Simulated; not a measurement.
## Collinear states of VRu

The calculation used an electronic-structure code, DFT PBE, scalar-relativistic, plane waves, PAW.

```xyz
2
Lattice="3.0000 0.0000 0.0000 0.0000 3.0000 0.0000 0.0000 0.0000 3.0000" Properties=species:S:1:pos:R:3 pbc="T T T"
V     1.5000    1.5000    1.5000
Ru    0.0000    0.0000    0.0000
```

| Quantity | Value |
| --- | --- |
| plane-wave cutoff | 420 eV |
| Γ-centred k-mesh | 14×14×14 |
| occupation rule | Gaussian smearing, 0.1 eV |
| list of starting moments (μB, in atom order) | 2 0 |
| check for lower electronic states after the SCF | off |

All runs keep this geometry, which isn't relaxed for the lowest state (largest force there 0.000 eV/Å, pressure 1.9 GPa) and needn't be a stable compound; relaxing each order can shift differences of a few meV. A propagation vector, in units of the reciprocal vectors, doubles the cell, which takes an equally dense mesh. The large starts are 3.5 0 μB. The small starts are 0.5 0 μB. Site moments are spin moments in atom-centred spheres that scale with the neighbour distance. The states are those that the runs reached from these starts; a lower one can exist.

Question: Starts tried: no spin; ferromagnetic; large parallel starting moments; antiferromagnetic, doubled cell, propagation vector (0, 0, 1/2); antiferromagnetic, doubled cell, propagation vector (0, 1/2, 1/2); antiferromagnetic, doubled cell, propagation vector (1/2, 1/2, 1/2); small parallel starting moments. Which state comes out lowest, and what are the moments?

Answer: The lowest state is ferromagnetic, reached from the start “ferromagnetic” and the start “large parallel starting moments” and the start “small parallel starting moments”, with site moments (μB) V +0.55.

| start | ends | energy above lowest (meV/atom) | site moments (μB) | gap on mesh (eV) | P (GPa) |
| --- | --- | --- | --- | --- | --- |
| no spin | non-magnetic | 3.35 | none over 0.05 | metal | 1.2 |
| ferromagnetic | ferromagnetic | 0.00 | V +0.55 | metal | 1.9 |
| large parallel starting moments | ferromagnetic | 0.00 | V +0.55 | metal | 1.9 |
| antiferromagnetic, doubled cell, propagation vector (0, 0, 1/2) | non-magnetic | 3.35 | none over 0.05 | metal | 1.2 |
| antiferromagnetic, doubled cell, propagation vector (0, 1/2, 1/2) | non-magnetic | 3.35 | none over 0.05 | metal | 1.2 |
| antiferromagnetic, doubled cell, propagation vector (1/2, 1/2, 1/2) | non-magnetic | 3.35 | none over 0.05 | metal | 1.2 |
| small parallel starting moments | ferromagnetic | 0.00 | V +0.55 | metal | 1.9 |

Cost: 7 runs of about 4.4 core-minutes in all, on Intel Xeon (Ice Lake) (shared hosts).